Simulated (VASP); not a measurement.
A run of VASP 6.6.1:

Contents of INCAR:

```
  PREC = Accurate
  ENCUT = 520
  EDIFF = 1E-7
  ISMEAR = 0
  SIGMA = 0.02
  LREAL = F
  LASPH = T
  NELM = 60
  ALGO = Normal
  ISIF = 2
  LWAVE = F
  LCHARG = F
  GGA = PE
  LCALCPOL = T
```

The input KPOINTS:

```
regular mesh
0
Gamma
  7 7 7
```

POSCAR

```
WO3
1.0
    3.8062047500      0.0000000000      0.0000000000
    0.0000000000      3.8062047500      0.0000000000
    0.0000000000      0.0000000000      3.8062047500
W O
1 3
Direct
    0.0000000000      0.0000000000      0.0000000000
    0.5000000000      0.0000000000      0.0000000000
    0.0000000000      0.5000000000      0.0000000000
    0.0000000000      0.0000000000      0.5000000000
```

Potentials or basis: VASP PAW PBE potentials, release 64 (W_sv, O).

The run is started by

```bash
$ cat potpaw_PBE.64/W_sv/POTCAR potpaw_PBE.64/O/POTCAR > POTCAR
$ mpirun -np 1 vasp_std > vasp.out
```

Hardware: 1 thread of Intel(R) Xeon(R) Platinum 8259CL CPU @ 2.50GHz (Skylake/Cascade Lake), on a shared host.

Q: Estimate the wall time of this run.

A: It took 47 s on 1 thread of Intel(R) Xeon(R) Platinum 8259CL CPU @ 2.50GHz (Skylake/Cascade Lake), on a shared host, peak memory 0.19 GiB. Counts: scf iterations 14, k points 20.
